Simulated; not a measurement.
**Mg3Si under changes of volume**

One of the cells (20.050 Å³/atom); the others are scaled copies at fixed shape and fractional positions:

```
Si Mg
1.0
     3.12725    0.00000    0.00000
     0.00000    4.93519    0.00000
     0.00000    0.00000    5.19634
Si Mg
1 3
Direct
  0.50000 0.00000 0.16437
  0.50000 0.50000 0.84138
  0.00000 0.50000 0.32648
  0.00000 0.00000 0.66778
```

The cell comes from a database or a generator and needn't be the stable form of this composition.

| Quantity | Value |
| --- | --- |
| Program | unnamed code |
| Functional | PBEsol |
| Potentials or basis | built-in PAW |
| Cutoff | 420 eV (not typed: the program's choice for these potentials) |
| k mesh | 9 × 6 × 5 |
| Occupations | fermi-dirac, width 0.05 eV |
| Spin | no spin polarisation |

```tsv
volume (Å³/atom)	energy over the lowest point (meV/atom)	pressure (GPa)	largest force (eV/Å)
18.847	?	?	?
19.248	0.50	0.7	0.032
19.649	0.00	-0.3	0.034
20.050	1.86	-1.2	0.035
20.451	5.86	-2.0	0.036
20.852	11.77	-2.7	0.037
21.252	19.41	-3.4	0.040
```

Problem. What does the run at 18.847 Å³/atom give?

Solution. Energy over the lowest point 3.64 meV/atom; pressure 1.8 GPa; largest force 0.030 eV/Å.

Worked out: A Birch-Murnaghan fit of order 3 (a polynomial in V^(-2/3)) to the other rows has its minimum at 19.53 Å³/atom with B0 = V·E''(V) = 47 GPa and B' = 4.0 at fixed shape and positions, which overstates the stiffness. It gives 3.62 meV/atom at 18.847 Å³/atom, against the run's 3.64, and -dE/dV = 1.8 GPa, against 1.8.

Energies are extrapolated to zero smearing.

Caveats: the PAW data sets come from PBE, with cores solved anew for the run's functional, which leaves a small shift of forces and pressure.

Timing: 7 timed runs behind this (PBEsol single point; inputs of 4 atoms) needed 4.4 to 6.6 s of wall time each (median 4.8 s), on one thread of Intel Xeon at 2.3 GHz. Launch command: `dft run input.yaml --threads 1 --pin off --max-ram 3584MiB --backend cpu --events-out ev --progress --plain --runs-dir out`. The hosts were shared, and the program was a development build.
